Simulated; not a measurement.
# How the vibrations of Pt change with volume

All numbers below come from DFT PBE, scalar-relativistic, plane waves, PAW. Cutoff 420 eV, 20×20×20 k-points (Γ-centred), Fermi-Dirac smearing of 0.15 eV. No spin polarisation. Phonons by linear response, acoustic sum rule imposed.

Equilibrium structure at this level:
```
CELL_PARAMETERS angstrom
0.00000 1.98713 1.98713
1.98713 0.00000 1.98713
1.98713 1.98713 0.00000
ATOMIC_POSITIONS crystal
Pt 0.00000 0.00000 0.00000
```

In a metal, frequencies depend on the k mesh and the smearing, soft modes most. Spin–orbit coupling is left out, which can shift energies with elements as heavy as these.

Cells at 0.98 and 1.02 times the equilibrium volume were relaxed in shape and atoms as far as symmetry leaves them free; γ = −d ln ν / d ln V, modes matched by rank. Linear response on a 2×2×2 q mesh; q in fractions of the reciprocal vectors.

Question: Give the frequencies (cm⁻¹) at the three volumes and the mode Grüneisen parameters.

Answer:
```csv
q,0.98 V,V,1.02 V,γ,degeneracy
0.00 0.00 -0.50,91,87,83,2.27,2
0.00 0.00 -0.50,193,183,173,2.76,1
0.00 -0.50 -0.50,126,119,113,2.67,2
0.00 -0.50 -0.50,188,178,168,2.75,1
```

Question: What pressures hold the two strained cells, and what bulk modulus follows?

Answer: 5.22 GPa at 0.98 V and -4.58 GPa at 1.02 V, so B = −dP/d ln V ≈ 245 GPa.

Cost: 6 runs of about 3.5 core-minutes in all, on Intel Xeon Platinum 8488C (Sapphire Rapids) (shared hosts).